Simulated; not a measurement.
A (110) slab of WO2 (P4_2/mnm (No. 136)), 12 planes, outer planes WO (top) and O (bottom), with 24 atoms (W8O16) in a surface cell of A = 18.708 Å², as cut from the bulk:

```xyz
24
Lattice="2.6697 0.0000 0.0000 0.0000 7.0077 0.0000 0.0000 0.0000 27.4759" Properties=species:S:1:pos:R:3 pbc="T T T"
O     0.0000    3.5038    7.5000
O     0.0000    0.0000    7.9249
W     0.0000    3.5038    9.4644
W     1.3349    0.0000    9.4644
O     1.3349    1.9644    9.4644
O     1.3349    5.0433    9.4644
O     0.0000    0.0000   11.0038
O     0.0000    3.5038   11.4287
W     0.0000    0.0000   12.9682
W     1.3349    3.5038   12.9682
O     1.3349    5.4682   12.9682
O     1.3349    1.5395   12.9682
O     0.0000    3.5038   14.5077
O     0.0000    0.0000   14.9326
W     0.0000    3.5038   16.4720
W     1.3349    0.0000   16.4720
O     1.3349    1.9644   16.4720
O     1.3349    5.0433   16.4720
O     0.0000    0.0000   18.0115
O     0.0000    3.5038   18.4364
W     0.0000    0.0000   19.9759
W     1.3349    3.5038   19.9759
O     1.3349    5.4682   19.9759
O     1.3349    1.5395   19.9759
```

Level of theory: DFT PBEsol, scalar-relativistic, plane waves, PAW. Settings: cutoff 420 eV, Γ-centred mesh 13×5×1 on the computed 24-atom cell, Gaussian smearing of 0.10 eV; no spin polarisation. The cell repeats along c with a dipole correction in the vacuum.

Against the same 24 atoms in the bulk, the slab as cut lies 7.752 eV higher and the relaxed slab 5.503 eV higher.

Question: Work out the surface energy before and after relaxation.

Answer: The slab has two faces, so γ = (E_slab − N·E_bulk)/(2A), the mean of both. As cut: 7.752/(2 × 18.708) = 0.2072 eV/Å², and 1 eV/Å² = 16.02 J/m², so γ = 3.32 J/m². Relaxed: 5.503/(2 × 18.708) = 0.1471 eV/Å² = 2.36 J/m². Relaxation recovers 29 % of the cost of cutting.

Question: What is the ideal work of this cut, per area?

Answer: Griffith's ideal work is 2γ: 6.64 J/m² if the new faces stay rigid, 4.71 J/m² if they relax. Other cuts parallel to this plane can cost less. One thickness was run, 12 planes, so γ can still shift with it.

Spin polarisation was left out, and a magnetic state may lie lower.

Wall time of the runs, where recorded: PBEsol cell relaxation (6 atoms), 6.4 s on 4 threads; PBEsol single point (2 runs, 6 to 24 atoms), 4.3 to 56 s each on 2 threads; PBEsol relaxation (24 atoms), 7 min on 2 threads. They ran on AMD EPYC 9R45 (Zen 5) or Arm Neoverse V1 (where recorded). The times give a sense of scale, and aren't a controlled comparison. Some hosts were shared, so the times are rough. The program was a development build.
